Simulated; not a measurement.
**YSe: course of a relaxation**

All numbers below come from DFT PBEsol, scalar-relativistic, plane waves, PAW. (420 eV cutoff, 10×10×8 k-mesh, Gaussian smearing of 0.10 eV, no spin polarisation)

What was changed: uniaxial strain along a, with b, c and atoms relaxed: +3.0 %.

Input:

```yaml
crystal:
  lattice:
    - [2.9298239177, 2.9298239177, 0.0]
    - [-2.8231555712, 2.8231555712, 0.0]
    - [0.0, 0.0, 5.6463111424]
  atoms:
    - { symbol: "Y", position: [0.0, 0.0, 0.0] }
    - { symbol: "Y", position: [0.5, 0.5, 0.5] }
    - { symbol: Se, position: [0.5, 0.5, 0.0] }
    - { symbol: Se, position: [0.0, 0.0, 0.5] }
basis:
  ecutwfc: 420
kpoints:
  mp_grid: { grid: [10, 10, 8] }
hamiltonian:
  xc: pbesol
scf:
  occupations: { method: gaussian, width: 0.1 }
output:
  forces: true
  stress: true
  eigenvalues: true
relax:
  adjacent_minimum: "off"
  f_tol: 0.008
  max_steps: 40
  cell: { stress_tol: 0.05, fix: [a, angles] }
```

F is the free energy. Steps run on the plane waves of an earlier cell, but the last one, and at times one on the way, on a freshly chosen basis, so a repeated geometry can differ a little in energy. The held parts of the cell keep their stress, so P needn't end at zero.

Steps:

| step | F − F(1) (eV) | largest force component (eV/Å) | V (Å³/atom) | P (GPa) |
| --- | --- | --- | --- | --- |
| 1 | 0.0000 | 0.000 | 23.351 | -1.08 |
| 2 | -0.0073 | 0.000 | 22.996 | 0.12 |
| 3 | -0.0120 | 0.000 | 23.194 | -0.61 |
| 4 | -0.0120 | 0.000 | 23.161 | -0.49 |
| 5 | -0.0120 | 0.000 | 23.161 | -0.49 |

Relaxed structure:

```cif
data_structure
_symmetry_space_group_name_H-M 'P 1'
_symmetry_Int_Tables_number 1
_cell_length_a 4.1434
_cell_length_b 3.9280
_cell_length_c 5.6923
_cell_angle_alpha 90.000
_cell_angle_beta 90.000
_cell_angle_gamma 90.000
_cell_volume 92.64
loop_
_atom_site_label
_atom_site_type_symbol
_atom_site_fract_x
_atom_site_fract_y
_atom_site_fract_z
_atom_site_occupancy
Y1 Y 0.00000 0.00000 0.00000 1
Y2 Y 0.50000 0.50000 0.50000 1
Se1 Se 0.50000 0.50000 0.00000 1
Se2 Se 0.00000 0.00000 0.50000 1
```

It takes space group Immm (No. 71, orthorhombic). The conventional cell has a = 3.928 Å, b = 4.143 Å, c = 5.692 Å, α = 90.00°, β = 90.00°, γ = 90.00°. Y (site symmetry mmm) has 6 Se at 2.85 Å as nearest neighbours. Se (site symmetry mmm) has 6 Y at 2.85 Å as nearest neighbours.

The run converged. The run took about 120 core-seconds.